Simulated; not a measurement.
Crystal: YbS.

```
CELL_PARAMETERS angstrom
0.00000 2.83850 2.83850
2.83850 0.00000 2.83850
2.83850 2.83850 0.00000
ATOMIC_POSITIONS crystal
Yb 0.50000 0.50000 0.50000
S 0.00000 0.00000 0.00000
```

Program: an electronic-structure code. Alike in all runs: potentials or basis built-in PAW; spin collinear, ferromagnetic start; cell as given; cutoff (eV) 420; smearing fermi-dirac 0.05 eV.

Problem. Order these runs on this cell by their pressure, lowest first.
A. level PBEsol+U; U Yb f U = 3 eV; k mesh 8 × 8 × 8; hubbard projectors ortho-atomic (the default); double counting fll (the default)
B. level PBEsol+U; U Yb f U = 8 eV; k mesh 8 × 8 × 8; hubbard projectors ortho-atomic (the default); double counting fll (the default)
C. level PBEsol; k mesh 8 × 8 × 8
D. level PBEsol; fixed moment (μB) 1.2; k mesh 7 × 7 × 7

Solution. D (-8.2 GPa), C (-6.3 GPa), A (-3.9 GPa), B (-1.8 GPa).

Caveats: the PAW data sets come from PBE, with cores solved anew for the run's functional, which leaves a small shift of forces and pressure; the magnetic or orbital state may not be the lowest (some runs); the total moment is fixed, so each spin has its own Fermi level (some runs); the thresholds are loose for stress (some runs); the starting moments weren't kept (some runs).

Run times: 4 timed runs behind this (inputs of 2 atoms) needed 2 to 36 s of wall time each, on 2 threads of Arm Neoverse V2. Among them: PBEsol single point, 2 s. Launch command: `dft run input.yaml --threads 2 --pin off --max-ram 5632MiB --backend cpu --events-out ev --progress --plain --runs-dir out`. The hosts were shared, and the program was a development build.
